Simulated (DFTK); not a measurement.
# TiSi (Amm2) in DFTK: reference runs

Reference runs on TiSi: the cell as given and a disturbed copy.

Everything below comes from runs of DFTK 0.8.2. Logs are shortened: lines on timing, memory, paths and dates and some standing lists are left out, and cuts for length are marked.

## 1. The structure

The structure is orthorhombic, space group Amm2 (No. 38). The conventional cell has a = 3.799 Å, b = 3.613 Å, c = 4.279 Å, α = 90.00°, β = 90.00°, γ = 90.00°. Around Ti (site symmetry mm2) lie 8 Si at 2.62 to 2.90 Å and 4 Ti at 2.80 Å. Si (site symmetry mm2) is surrounded by 8 Ti at 2.62 to 2.90 Å and 4 Si at 2.80 Å.

The cell comes from a database or a generator and needn't be the stable form of this composition.

## 2. Single point, PBE

Input file run.jl:

```julia
using DFTK
using PseudoPotentialData
using Unitful, UnitfulAtomic
using LinearAlgebra, Printf
include("save.jl")
disable_threading()

# lattice vectors are the columns
lattice = austrip(1u"Å") * [      3.798949            0.0            0.0;
                      0.0       1.806697      -1.806697;
                      0.0       2.139481       2.139481]
symbols   = [:Ti, :Si]
positions = [[0.0, 0.044836, 0.044836],
             [0.5, 0.556664, 0.556664]]
pseudopotentials = PseudoFamily("dojo.nc.sr.pbe.v0_4_1.standard.upf")
elements = Dict(s => ElementPsp(s, pseudopotentials) for s in unique(symbols))
atoms    = [elements[s] for s in symbols]

build_model(lattice, positions; symmetries=true) =
    model_DFT(lattice, atoms, positions;
              functionals=PBE(),
              temperature=austrip(0.05u"eV"),
              smearing=Smearing.FermiDirac(),
              symmetries)
Ecut  = 42.0  # hartree
kgrid = [7, 10, 10]
tol   = 1e-6
to_GPa = ustrip(uconvert(u"GPa", 1u"hartree/bohr^3"))

model = build_model(lattice, positions)
basis = PlaneWaveBasis(model; Ecut, kgrid)
display(basis)
scfres = self_consistent_field(basis;
                               tol,
                               nbandsalg=AdaptiveBands(model; n_bands_converge=13))
display(scfres.energies)
@printf "Fermi level: %.6f eV\n" ustrip(auconvert(u"eV", something(scfres.εF, NaN)))
forces = compute_forces_cart(scfres)
println("Forces (eV/Å)")
for (s, f) in zip(symbols, forces)
    @printf "%-3s %12.6f %12.6f %12.6f\n" s ustrip.(auconvert.(u"eV/Å", f))...
end
stress = compute_stresses_cart(scfres)
println("Stress (GPa)")
display(round.(stress * to_GPa; digits=4))
println("Levels at the first k-point (eV): ", round.(ustrip.(auconvert.(u"eV", scfres.eigenvalues[1][1:scfres.n_bands_converge])); digits=4))
save_scf!(scfres; forces, stress)
```

Potentials or basis: dojo.nc.sr.pbe.v0_4_1.standard.upf (PBE).

The run is started by

```console
$ julia --threads=1 run.jl  # save.jl only writes the numbers to a file and isn't shown; printed stress counts tension as positive; times include loading and compiling
```

Output:

```text
PlaneWaveBasis discretization:

    Ecut                 : 42.0 Ha
    fft_size             : (45, 36, 36), 58320 total points
    kgrid                : MonkhorstPack([7, 10, 10])
    num.   red. kpoints  : 700
    num. irred. kpoints  : 220

    Discretized Model(gga_x_pbe+gga_c_pbe, 3D):
        lattice (in Bohr)    : [7.17897   , 0         , 0         ]
                               [0         , 3.41416   , -3.41416  ]
                               [0         , 4.04303   , 4.04303   ]
        unit cell volume     : 198.19 Bohr³

        atoms                : SiTi
        pseudopot. family    : PseudoFamily("dojo.nc.sr.pbe.v0_4_1.standard.upf")

        num. electrons       : 16
        spin polarization    : none
        temperature          : 0.0018375 Ha
        smearing             : DFTK.Smearing.FermiDirac()

        terms                : Kinetic()
                               AtomicLocal()
                               AtomicNonlocal()
                               Ewald(nothing)
                               PspCorrection()
                               Hartree()
                               Xc(gga_x_pbe, gga_c_pbe)
                               Entropy()
n     Energy            log10(ΔE)   log10(Δρ)   Diag   Δtime
---   ---------------   ---------   ---------   ----   ------
  1   -63.59539054883                   -0.80    4.7    29.5s
  2   -63.61671973096       -1.67       -1.04    1.7    20.0s
  3   -63.62582360729       -2.04       -1.65    3.3    31.0s
  4   -63.62600731802       -3.74       -2.30    1.2    16.7s
  5   -63.62602727880       -4.70       -2.71    2.9    22.8s
  6   -63.62602923502       -5.71       -3.49    1.9    17.2s
  7   -63.62602932395       -7.05       -3.96    3.1    26.5s
  8   -63.62602932784       -8.41       -4.64    1.8    25.3s
  9   -63.62602932821       -9.43       -5.04    2.5    23.1s
 10   -63.62602932830      -10.05       -5.94    2.3    19.3s
 11   -63.62602932830      -12.18       -6.30    3.0    21.0s
Energy breakdown (in Ha):
    Kinetic             25.2302125
    AtomicLocal         -51.5282117
    AtomicNonlocal      1.0918901
    Ewald               -44.9942791
    PspCorrection       1.9395163
    Hartree             14.9934112
    Xc                  -10.3582519
    Entropy             -0.0003168

    total               -63.626029328299
Fermi level: 9.972544 eV
Forces (eV/Å)
Ti      0.000000    -0.000000     0.044784
Si     -0.000000     0.000000    -0.044908
Stress (GPa)
3×3 StaticArraysCore.SMatrix{3, 3, Float64, 9} with indices SOneTo(3)×SOneTo(3):
 -0.494   0.0     0.0
  0.0    -0.1911  0.0
  0.0     0.0     1.1628
Levels at the first k-point (eV): [-46.6868, -23.1013, -22.7025, -22.5927, -1.6632, 7.6458, 8.3956, 8.94, 11.6399, 12.3659, 12.8344, 15.136, 15.9896]
```

It took 9.5 min on 1 thread of Intel Xeon Platinum 8488C (Sapphire Rapids), shared host; peak memory 2.9 GiB.

Results:

```yaml
Free_energy: -1731.3525 eV
Pressure: -0.2 GPa
Largest_force: 0.045 eV/Å
Band_gap_on_the_k_mesh: none (metal or under the smearing width)
```

Forces in eV/Å, atoms in the order of the input:
```
Ti   0.000  0.000  0.045
Si   0.000  0.000 -0.045
```

## 3. Single point, PBE (atoms moved at random, drawn with an rms of 0.05 Å)

Edit run.jl of step 2 so:

```diff
@@ -12,4 +12,4 @@
 symbols   = [:Ti, :Si]
-positions = [[0.0, 0.044836, 0.044836],
-             [0.5, 0.556664, 0.556664]]
+positions = [[0.001842, 0.045291, 0.059441],
+             [0.502962, 0.555854, 0.565625]]
 pseudopotentials = PseudoFamily("dojo.nc.sr.pbe.v0_4_1.standard.upf")
```

Potentials or basis: dojo.nc.sr.pbe.v0_4_1.standard.upf (PBE).

The run is started by

```console
$ julia --threads=1 run.jl  # save.jl only writes the numbers to a file and isn't shown; printed stress counts tension as positive; times include loading and compiling
```

Output:

```text
PlaneWaveBasis discretization:

    Ecut                 : 42.0 Ha
    fft_size             : (45, 36, 36), 58320 total points
    kgrid                : MonkhorstPack([7, 10, 10])
    num.   red. kpoints  : 700
    num. irred. kpoints  : 700

    Discretized Model(gga_x_pbe+gga_c_pbe, 3D):
        lattice (in Bohr)    : [7.17897   , 0         , 0         ]
                               [0         , 3.41416   , -3.41416  ]
                               [0         , 4.04303   , 4.04303   ]
        unit cell volume     : 198.19 Bohr³

        atoms                : SiTi
        pseudopot. family    : PseudoFamily("dojo.nc.sr.pbe.v0_4_1.standard.upf")

        num. electrons       : 16
        spin polarization    : none
        temperature          : 0.0018375 Ha
        smearing             : DFTK.Smearing.FermiDirac()

        terms                : Kinetic()
                               AtomicLocal()
                               AtomicNonlocal()
                               Ewald(nothing)
                               PspCorrection()
                               Hartree()
                               Xc(gga_x_pbe, gga_c_pbe)
                               Entropy()
n     Energy            log10(ΔE)   log10(Δρ)   Diag   Δtime
---   ---------------   ---------   ---------   ----   ------
  1   -63.59566492850                   -0.80    4.7    82.2s
  2   -63.61663949405       -1.68       -1.04    1.7    45.9s
  3   -63.62583893783       -2.04       -1.65    3.2    70.7s
  4   -63.62601826165       -3.75       -2.28    1.2    44.7s
  5   -63.62603799450       -4.70       -2.71    2.9    64.0s
  6   -63.62603983761       -5.73       -3.46    2.0    53.7s
  7   -63.62603994207       -6.98       -3.93    3.0    65.0s
  8   -63.62603994718       -8.29       -4.67    1.8    50.6s
  9   -63.62603994753       -9.46       -5.08    2.7    61.9s
 10   -63.62603994760      -10.14       -5.83    2.2    52.4s
 11   -63.62603994760      -11.60       -6.24    2.8    71.6s
Energy breakdown (in Ha):
    Kinetic             25.2300826
    AtomicLocal         -51.5269397
    AtomicNonlocal      1.0918430
    Ewald               -44.9948922
    PspCorrection       1.9395163
    Hartree             14.9928690
    Xc                  -10.3582027
    Entropy             -0.0003162

    total               -63.626039947604
Fermi level: 9.972733 eV
Forces (eV/Å)
Ti      0.036353     0.050442     0.031599
Si     -0.036196    -0.050485    -0.031640
Stress (GPa)
3×3 StaticArraysCore.SMatrix{3, 3, Float64, 9} with indices SOneTo(3)×SOneTo(3):
 -0.4663  -0.0054  -0.0099
 -0.0054  -0.207    0.0015
 -0.0099   0.0015   1.202
Levels at the first k-point (eV): [-46.6868, -23.1013, -22.7024, -22.5927, -1.6631, 7.6458, 8.3959, 8.941, 11.6388, 12.3666, 12.8351, 15.1333, 15.9933]
```

Wall time 28 min (1 thread of Intel Xeon Platinum 8488C (Sapphire Rapids), shared host); peak memory 7 GiB.

What came out:

```yaml
Free_energy: -1731.3527 eV
Pressure: -0.2 GPa
Largest_force: 0.070 eV/Å
Band_gap_on_the_k_mesh: none (metal or under the smearing width)
```

Forces on the atoms (eV/Å):
```
Ti   0.036  0.050  0.032
Si  -0.036 -0.050 -0.032
```
